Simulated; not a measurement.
**What a change of settings does to a run on HfRu**

The cell is COD entry 1523508, as deposited and not checked against the literature; nothing was relaxed.

First run: DFT, LDA, PAW with the program's default frozen-core files, scalar-relativistic.

Command: `dft run input.yaml --threads 1 --pin off --max-ram 2048MiB --backend cpu --events-out ev --progress --plain --runs-dir out` The run took 2.5 s on 1 thread of AMD EPYC 9R45 96-Core Processor (Zen 5) (shared host), peak memory 0.49 GiB.

```yaml
crystal:
  lattice:
    - [3.225, 0.0, 0.0]
    - [0.0, 3.225, 0.0]
    - [0.0, 0.0, 3.225]
  atoms:
    - { symbol: Hf, position: [0.0, 0.0, 0.0] }
    - { symbol: Ru, position: [0.5, 0.5, 0.5] }
kpoints:
  mp_grid: { grid: [11, 11, 11] }
  band_path:
    path:
      - [0.0, 0.0, 0.0]
      - [0.0, 0.5, 0.0]
      - [0.5, 0.5, 0.0]
      - [0.0, 0.0, 0.0]
      - [0.5, 0.5, 0.5]
      - [0.0, 0.5, 0.0]
      - [0.5, 0.5, 0.5]
      - [0.5, 0.5, 0.0]
    npoints: 5
scf:
  occupations: { method: fermi_dirac, width: 0.08 }
hamiltonian:
  xc: lda
  pseudopotentials: { kind: paw }
output:
  forces: true
  stress: true
  eigenvalues: true
  efg: { contact_densities: true }
```

Result: converged; pressure -8.29 GPa; no gap on the k mesh; 7 SCF iterations.

Spin–orbit coupling is left out, though it moves levels of the heavy atoms by tenths of an eV or more.

A second input differs as follows:

```diff
@@ -22,4 +22,5 @@
 scf:
   occupations: { method: fermi_dirac, width: 0.08 }
+  max_iter: 60
 hamiltonian:
   xc: lda
@@ -30,3 +31,6 @@
   eigenvalues: true
   efg: { contact_densities: true }
+magnetization:
+  spin_polarized: true
+  initial_magnetization: 7
```

Does the change harm the result?

Not here: the run converged; energy at zero smearing 0.0 meV/atom from the first run; pressure -8.29 GPa; moment 0.00 μB; 13 SCF iterations, so the odd setting did no harm in this case.
